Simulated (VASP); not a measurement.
Crystal: HgS.

```
Hg S
1.0
     0.00000    2.92585    2.92585
     2.92585    0.00000    2.92585
     2.92585    2.92585    0.00000
Hg S
1 1
Cartesian
  0.0000 0.0000 0.0000
  4.3888 4.3888 4.3888
```

Measurements of this composition are mostly on another form, of space group No. 152.

```yaml
Program: VASP 6.6.1
Task: relaxation of cell and atoms
Functional: PBE
Potentials_or_basis: VASP PAW PBE potentials, release 64 (Hg_sv_GW, S_GW)
Cutoff: 680 eV
k_mesh: 8 × 8 × 8
Occupations: fermi-dirac, width 0.05 eV
Spin: no spin polarisation
```

At the start: pressure 4.2 GPa; volume 25.05 Å³/atom.

**Question.** How do energy, volume and symmetry change on relaxing?

**Answer.** Over 3 steps the energy falls by 22.7 meV/atom and the volume is 26.88 Å³/atom (+7.3 %); space group F-43m (No. 216, to 0.05 Å).

The path:
```csv
step,energy change (eV),largest force (eV/Å),pressure (GPa),volume (Å³)
1,0.0000,0.0000,4.24,50.09
2,-0.0409,0.0000,-1.10,55.05
3,-0.0454,0.0000,0.01,53.77
```

Final structure:
```xyz
2
Lattice="0.0000 2.9957 2.9957 2.9957 0.0000 2.9957 2.9957 2.9957 0.0000" Properties=species:S:1:pos:R:3 pbc="T T T"
Hg    0.0000    0.0000    0.0000
S     4.4935    4.4935    4.4935
```

Cost: the PBE cell relaxation behind this (2 atoms in its input) needed 3.5 min on one MPI rank of AMD EPYC 7R43 (Zen 3). Command: `mpirun -np 1 vasp_std > vasp.out`. The host was shared with other jobs, which can slow a run.
